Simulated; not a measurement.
## Molecular dynamics of Th₂CoSi₃

Method: PBE, scalar-relativistic; collinear spin; PAW, 420 eV, 4×4×2 k-mesh, Gaussian smearing of 0.05 eV. The datasets are the program's generated set soft_2.

The chain of runs began from a structure of the Materials Project database, expanded in volume; all values here are this work's own. Such entries can be computed or ordered models and not known phases.

A 1×2×1 supercell of the relaxed crystal (12 atoms) starts from its ideal positions with Maxwell–Boltzmann velocities for 600 K; NVT with a Langevin thermostat, time step 3.0 fs.

```xyz
12
Lattice="4.091 0.000 0.000 -4.091 7.086 0.000 0.000 0.000 8.170" Properties=species:S:1:pos:R:3 pbc="T T T"
Co    0.000    0.000    0.000
Si    0.000    0.000    4.085
Si    2.046    1.181    0.000
Si    2.046    1.181    4.085
Th    0.000    2.362    1.960
Th    0.000    2.362    6.210
Co   -2.046    3.543    0.000
Si   -2.046    3.543    4.085
Si    0.000    4.724    0.000
Si    0.000    4.724    4.085
Th   -2.046    5.905    1.960
Th   -2.046    5.905    6.210
```

Starting moments (μB, in the order of the atoms): 0.3, 0.0, 0.0, 0.0, 0.0, 0.0, 0.3, 0.0, 0.0, 0.0, 0.0, 0.0.

Q: How do temperature, potential energy and pressure develop over the first steps?

A: Kinetic energy flows into the lattice: the temperature goes from 550 K to a minimum of 339 K at 33 fs and stands at 623 K after 90 fs, with the potential energy 91 meV/atom over the start. Starting from the bottom of their wells, the modes swing together and trade kinetic for potential energy, and the thermostat adds or takes energy besides: kinetic plus potential energy has changed by 101 meV/atom at the last step. On so few atoms its random kicks make the temperature jump from step to step. The run is far too short for thermal averages. The temperature counts 3N degrees of freedom, and the pressure holds the kinetic part.

| t (fs) | T (K) | E_pot − E_pot(0) (meV/atom) | P (GPa) | rms shift (Å) |
| --- | --- | --- | --- | --- |
| 0.0 | 550 | 0.0 | 0.53 | 0.000 |
| 3.0 | 492 | 1.3 | 0.52 | 0.017 |
| 6.0 | 542 | 5.1 | 0.64 | 0.034 |
| 9.0 | 483 | 10.7 | 0.71 | 0.050 |
| 12.0 | 435 | 17.3 | 0.82 | 0.064 |
| 15.0 | 396 | 24.6 | 0.95 | 0.077 |
| 18.0 | 448 | 31.7 | 1.16 | 0.088 |
| 21.0 | 425 | 38.5 | 1.32 | 0.099 |
| 24.0 | 395 | 44.2 | 1.44 | 0.108 |
| 27.0 | 370 | 48.5 | 1.54 | 0.115 |
| 30.0 | 387 | 51.3 | 1.63 | 0.121 |
| 33.0 | 339 | 51.8 | 1.62 | 0.125 |
| 36.0 | 395 | 50.9 | 1.65 | 0.128 |
| 39.0 | 454 | 50.0 | 1.69 | 0.131 |
| 42.0 | 476 | 48.9 | 1.70 | 0.135 |
| 45.0 | 476 | 49.1 | 1.71 | 0.138 |
| 48.0 | 456 | 51.0 | 1.74 | 0.143 |
| 51.0 | 497 | 54.1 | 1.84 | 0.147 |
| 54.0 | 469 | 58.2 | 1.91 | 0.151 |
| 57.0 | 448 | 63.1 | 2.02 | 0.156 |
| 60.0 | 476 | 67.7 | 2.15 | 0.160 |
| 63.0 | 496 | 72.1 | 2.29 | 0.163 |
| 66.0 | 473 | 74.8 | 2.37 | 0.166 |
| 69.0 | 536 | 74.6 | 2.44 | 0.169 |
| 72.0 | 559 | 72.4 | 2.43 | 0.171 |
| 75.0 | 680 | 70.3 | 2.47 | 0.173 |
| 78.0 | 689 | 70.1 | 2.47 | 0.175 |
| 81.0 | 739 | 73.0 | 2.56 | 0.179 |
| 84.0 | 701 | 78.7 | 2.63 | 0.184 |
| 87.0 | 667 | 84.9 | 2.70 | 0.189 |
| 90.0 | 623 | 91.2 | 2.76 | 0.194 |

Positions (Å) and forces (eV/Å) at t = 75.0 fs:

```xyz
12
Lattice="4.091 0.000 0.000 -4.091 7.086 0.000 0.000 0.000 8.170" Properties=species:S:1:pos:R:3:forces:R:3 pbc="T T T"
Co    0.327    0.071   -0.067   -1.849   -0.613    0.180
Si   -0.078    0.038    4.176    0.589   -0.530   -0.531
Si    2.196    1.163   -0.015    0.341    0.821    0.002
Si    2.017    1.269    3.985   -0.232   -1.140    0.428
Th    0.012    2.223    1.901    0.661    1.099   -0.121
Th   -0.006    2.366    6.245    0.628    0.589   -0.445
Co   -1.913    3.585    0.013    0.342   -0.101   -0.161
Si   -1.987    3.523    3.878    0.139    0.580    0.619
Si    0.220    4.776   -0.005   -1.418   -0.625   -0.077
Si    0.086    4.634    4.051   -0.345    0.923    0.185
Th   -1.981    5.896    1.909    0.404    0.071    0.376
Th   -2.065    6.040    6.207    0.739   -1.074   -0.455
```

It ran for 6.3 min on 8 threads of Arm Neoverse V1 (shared host), peak memory 1.4 GiB.

Spin–orbit coupling, which matters for such heavy elements, is left out. The starting moments died out; a magnetic state reached from other starts isn't excluded. The k-mesh is coarse, so small energy differences aren't converged.
